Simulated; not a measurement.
Relax this structure to zero stress and force, keeping its symmetry:

```cif
data_structure
_symmetry_space_group_name_H-M 'R-3m:H'
_symmetry_Int_Tables_number 166
_cell_length_a 2.5133
_cell_length_b 2.5133
_cell_length_c 12.4085
_cell_angle_alpha 90.000
_cell_angle_beta 90.000
_cell_angle_gamma 120.000
_cell_volume 67.88
loop_
_atom_site_label
_atom_site_type_symbol
_atom_site_symmetry_multiplicity
_atom_site_Wyckoff_symbol
_atom_site_fract_x
_atom_site_fract_y
_atom_site_fract_z
_atom_site_occupancy
Cu1 Cu 3 a 0.00000 0.00000 0.00000 1
Ni1 Ni 3 b 0.66667 0.33333 0.83333 1
```

Method: DFT PBE+D3(BJ), scalar-relativistic, plane waves, PAW.

Plane waves to 420 eV, a k mesh through Γ of 21×21×21 on the computed 2-atom cell and Gaussian smearing (0.10 eV); no spin polarisation.

What does it relax to?

The volume decreases by 0.48 Å³/atom to 10.83 Å³/atom, and the energy falls by 11.9 meV/atom. Final structure:
```cif
data_structure
_symmetry_space_group_name_H-M 'P 1'
_symmetry_Int_Tables_number 1
_cell_length_a 4.3181
_cell_length_b 4.3181
_cell_length_c 4.3181
_cell_angle_alpha 33.342
_cell_angle_beta 33.342
_cell_angle_gamma 33.342
_cell_volume 21.66
loop_
_atom_site_label
_atom_site_type_symbol
_atom_site_fract_x
_atom_site_fract_y
_atom_site_fract_z
_atom_site_occupancy
Cu1 Cu 0.00000 0.00000 0.00000 1
Ni1 Ni 0.50000 0.50000 0.50000 1
```

Spin polarisation was left out, and a magnetic state may lie lower.

Cost: 1 run of about 2.9 core-minutes, on Arm Neoverse V1 (shared hosts).